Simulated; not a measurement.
Crystal: AlRh.

```
CELL_PARAMETERS angstrom
2.97732 0.00000 0.00000
0.00000 2.97732 0.00000
0.00000 0.00000 2.97732
ATOMIC_POSITIONS crystal
Rh 0.50000 0.50000 0.50000
Al 0.00000 0.00000 0.00000
```

The cell comes from a database or a generator and needn't be the stable form of this composition.

| Item | Value |
| --- | --- |
| Program | unnamed code |
| Task | single point |
| Functional | PBEsol |
| Potentials or basis | built-in PAW |
| Cutoff | 420 eV (not typed: the program's choice for these potentials) |
| k mesh | 9 × 9 × 9 |
| Occupations | fermi-dirac, width 0.05 eV |
| Spin | no spin polarisation |

On this cell: pressure -1.2 GPa; largest force zero by symmetry; band gap on the k mesh none (metal or under the smearing width).

The same run follows on a disturbed copy (atoms moved at random, drawn with an rms of 0.05 Å):

```
Rh Al
1.0
     2.97732    0.00000    0.00000
     0.00000    2.97732    0.00000
     0.00000    0.00000    2.97732
Rh Al
1 1
Cartesian
  1.5615 1.5565 1.5215
  -0.0215 0.0190 0.0046
```

What changes?

The energy (extrapolated to zero smearing) moves by +19.4 meV/atom; pressure -0.3 GPa; largest force 0.715 eV/Å; band gap on the k mesh none (metal or under the smearing width).

Forces on the atoms (eV/Å):
```
Rh  -0.610 -0.323 -0.187
Al   0.610  0.323  0.187
```

Stress tensor (GPa, compression positive):
```
-0.54  0.73  0.42
 0.73 -0.25  0.22
 0.42  0.22 -0.18
```

Caveats: the PAW data sets come from PBE, with cores solved anew for the run's functional, which leaves a small shift of forces and pressure.

Cost: of two timed runs behind this (PBEsol single point; inputs of 2 atoms), the shorter took 1.2 s of wall time and the longer 9.3 s, on one thread of Intel Xeon at 2.3 GHz. Launch command: `dft run input.yaml --threads 1 --pin off --max-ram 3584MiB --backend cpu --events-out ev --progress --plain --runs-dir out`. The hosts were shared, so the times are rough. The program was a development build.
